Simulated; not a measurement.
## Band edges of BeS (F-43m)

```xyz
2
Lattice="0.0000 2.4342 2.4342 2.4342 0.0000 2.4342 2.4342 2.4342 0.0000" Properties=species:S:1:pos:R:3 pbc="T T T"
Be    0.0000    0.0000    0.0000
S     3.6513    3.6513    3.6513
```

Unless marked otherwise, the numbers come from r²SCAN, all-electron LAPW, scalar-relativistic. k mesh 8×8×8, fixed occupations, basis error target 1 meV/atom. The cell was relaxed by PAW under this functional.

Extrema are searched on a 14×14×14 mesh and refined by Newton steps; masses come from band slopes 0.005 Å⁻¹ away, 1/m* = (1/ħ²) d²E/dk², negative for holes (the finite step makes the lightest masses up to about 3 % heavy). k is in units of the reciprocal vectors.

(1) Where are the band edges, and is the gap direct?

(2) What are the electron masses at the edge?

(3) Several bands lie at or near the hole edge, or its surface isn't an ellipsoid. What are the masses by direction?

(4) Along the Cartesian direction 001 the conduction slope is 0.1336 eV·Å one step out. What is it four steps out, and what does that say?

(5) What electronic dielectric constant and refractive index follow from the same bands (independent particles)?

(6) What gap does PAW give in the same cell?

(7) Cells strained by ±0.5 % (all lengths, zz alone, equal engineering shears γ in yz, zx, xy; ions relaxed) give deformation potentials. How do the edge levels move, in eV per unit strain against the centre of the top valence set?

Results:

(1) The valence maximum lies at Gamma (0.000, 0.000, 0.000) and the conduction minimum at X (0.000, -0.500, -0.500), so the generalised Kohn-Sham gap of 3.588 eV is indirect; the least direct gap on the mesh is 6.235 eV.

(2) The principal masses are 0.285, 0.285, 0.789 mₑ. One valley has a density-of-states mass (m₁m₂m₃)^(1/3) = 0.4; 3 valleys give N^(2/3) times that, 0.833; the direction-averaged conductivity mass 3/Σ(1/mᵢ) is 0.362 mₑ.

(3) 

| direction | branch from the edge | its level at the point (eV from the edge) | m*/mₑ |
| --- | --- | --- | --- |
| 100 | 1 | 0.000 | -0.567 |
| 100 | 2 | 0.000 | -0.567 |
| 100 | 3 | 0.000 | -0.341 |
| 110 | 1 | 0.000 | -4.26 |
| 110 | 2 | 0.000 | -0.567 |
| 110 | 3 | 0.000 | -0.224 |
| 111 | 1 | 0.000 | -1.34 |
| 111 | 2 | 0.000 | -1.34 |
| 111 | 3 | 0.000 | -0.201 |
| 11-2 | 1 | 0.000 | -1.64 |
| 11-2 | 2 | 0.000 | -0.797 |
| 11-2 | 3 | 0.000 | -0.218 |

(4) 0.5341 eV·Å, 3.996 times the first; a parabola would give 4, so the band is nearly parabolic here.

(5) ε∞ = (5.20, 5.20, 5.20), so n ≈ √ε∞ = 2.28 (mean over directions) well under the gap and the normal reflectivity is ((n − 1)/(n + 1))² = 0.152. Local fields, left out here, lower ε∞ by several per cent.

(6) 3.589 eV, 1 meV from the LAPW value.

(7) 

```
point                 k        side  bands  level (eV)  d/dlnV  d/dε_zz   d/dγ  split/ε_zz  split/γ
Gamma    0.00 0.00 0.00     valence      3       0.000    0.00     0.00  0.00*        5.52    11.27
    X  0.00 -0.50 -0.50     valence      2      -2.677    3.54     0.79  0.00*        1.73    12.98
    X  0.00 -0.50 -0.50  conduction      1       3.589    2.19    -0.47  0.00*           –        –
    X  -0.50 -0.50 0.00     valence      2      -2.677    3.54     9.04  0.00*        0.00    12.98
    X  -0.50 -0.50 0.00  conduction      1       3.589    2.19     7.52  0.00*           –        –
    L    0.00 0.50 0.00     valence      2      -1.043    1.41     1.41  -2.72        9.48     4.50
    L    0.00 0.50 0.00  conduction      1       6.032   -3.66    -3.66  -4.25           –        –
    L    0.50 0.50 0.50     valence      2      -1.043    1.41     1.41   8.15        9.48     0.00
    L    0.50 0.50 0.50  conduction      1       6.032   -3.66    -3.66  12.74           –        –
```

For the triplet at Γ the single level moves against the pair by 3bε_zz and by 3√3 d (γ/2), so b = -1.84 eV and d = -4.34 eV.

Sets with another level within 0.15 eV are left out, since it mixes in under strain; the reference set stays in any case. Entries marked * vanish by symmetry to first order; what they show is the residue of the finite step. These cells use a basis error target of 0.5 meV/atom.

Known limits: semilocal gaps are low, and what follows the gap (onsets, screening, light masses) shifts with it; without spin-orbit coupling, bands that meet at the valence top are not the light and heavy holes of experiment; the frozen-core PAW files of the compared runs were fitted under PBE, their cores solved anew for this functional.

Cost: 12 timed runs behind this (inputs of 2 atoms) took 4.5 to 47 s of wall time each (median 14 s), on one thread of Arm Neoverse V1. For example: r2SCAN band structure, 32 s. Launch command: `dft run input.yaml --threads 1 --pin off --max-ram 3072MiB --backend cpu --events-out ev --progress --plain --runs-dir out`. The hosts were shared with other jobs. The program was a development build.
